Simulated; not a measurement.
A run of the program is set up as follows.

input.yaml

```yaml
crystal:
  lattice:
    - [4.071, 0.0, 0.0]
    - [0.0, 4.071, 0.0]
    - [0.0, 0.0, 4.071]
  atoms:
    - { symbol: Co, position: [0.5, 0.5, 0.5], spin: 2.0 }
    - { symbol: K, position: [0.0, 0.0, 0.0] }
    - { symbol: F, position: [0.5, 0.5, 0.0] }
    - { symbol: F, position: [0.5, 0.0, 0.5] }
    - { symbol: F, position: [0.0, 0.5, 0.5] }
hamiltonian:
  xc: pbe
  pseudopotentials: { kind: paw }
magnetization:
  spin_polarized: true
kpoints:
  mp_grid: { grid: [7, 7, 7] }
scf:
  occupations: { method: fermi_dirac, width: 0.05 }
output:
  forces: true
  stress: true
  eigenvalues: true
```

Potentials or basis: built-in PAW.

Run with:

```console
$ dft run input.yaml --threads 2 --pin off --max-ram 5632MiB --backend cpu --events-out ev --progress --plain --runs-dir out
```

Problem. Predict the site moments.

Solution. Co +2.57; K -0.00; F +0.08 μB.

Problem. What does it give for the absolute moment?

Solution. 3.02 μB per cell.

Problem. Predict the pressure.

Solution. 3.2 GPa.

Problem. What does it give for the band gap on the k mesh?

Solution. None (metal or under the smearing width).

Caveat: the pressure holds a Pulay correction of +0.5 GPa for the finite cutoff; a cell with one magnetic atom can't hold antiferromagnetic order, which such compounds often take; semilocal functionals often make such compounds metallic where correlation or magnetic order opens a gap, which also shifts bond lengths. With open d or f shells a metallic result of PBE can be an artefact of self-interaction; +U or a hybrid may open a gap.

Time and hardware: the PBE single point behind this (5 atoms in its input) took 51 s of wall time on 2 threads of Arm Neoverse N1, with a peak memory of 0.68 GiB. The host was shared, and the program was a development build.
